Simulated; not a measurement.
**KZnP, one cell by several methods**

```xyz
6
Lattice="4.0900 0.0000 0.0000 -2.0450 3.5420 0.0000 0.0000 0.0000 10.1400" Properties=species:S:1:pos:R:3 pbc="T T T"
K     0.0000    0.0000    0.0000
K     0.0000    0.0000    5.0700
Zn    0.0000    2.3614    7.6050
Zn    2.0450    1.1807    2.5350
P     0.0000    2.3614    2.5350
P     2.0450    1.1807    7.6050
```

Atom numbers follow the list: K1, K2, Zn3, Zn4, P5, P6.

The cell is COD entry 7221374, as deposited and not checked against the literature; nothing was relaxed.

All numbers are computed: DFT, PBE, PAW with the program's default frozen-core files, scalar-relativistic; DFT, PBE, all-electron PAW with datasets made for the crystal, scalar-relativistic; DFT, PBE, all-electron LAPW, scalar-relativistic.

For PAW: a Γ-centred 10×10×4 k mesh, Fermi–Dirac smearing of 0.03 eV, cutoff 420 eV, no spin polarisation. The crystal-made all-electron datasets (AE datasets) take a cutoff of 240 eV at this cell. LAPW targets a basis error of 0.5 meV/atom. The runs share mesh, smearing and spin set-up. Plane-wave (PAW) pressures include the program's estimate of the Pulay term.

Stress and pressure are positive in compression.

Levels count from the top of the valence band.

```csv
quantity,PAW,AE datasets,LAPW
pressure (GPa),0.57,0.57,0.57
stress xx (GPa),0.49,0.48,0.48
stress zz (GPa),0.75,0.74,0.75
band gap (eV),0.923,0.925,0.925
highest filled level at A (eV),-0.060,-0.060,-0.060
lowest empty level at A (eV),1.526,1.528,1.527
highest filled level at L (eV),-0.995,-0.992,-0.992
lowest empty level at L (eV),1.652,1.656,1.656
highest filled level at H (eV),-0.758,-0.756,-0.756
lowest empty level at H (eV),1.654,1.658,1.658
field gradient Vzz at K1 (10²¹ V/m²),-1.74,-1.71,–
field gradient Vzz at Zn3 (10²¹ V/m²),?,?,–
field gradient Vzz at P5 (10²¹ V/m²),-2.13,-2.11,–
```

Problem. Fill in "AE datasets" for the row "field gradient Vzz at Zn3 (10²¹ V/m²)".

Solution. 13.51.

Problem. What belongs in the row "field gradient Vzz at Zn3 (10²¹ V/m²)", column "PAW"?

Solution. 13.35.

Run times: 3 timed runs behind this (inputs of 6 atoms) needed 32 to 79 s of wall time each, on 2 threads (processor not recorded). The program was a development build.
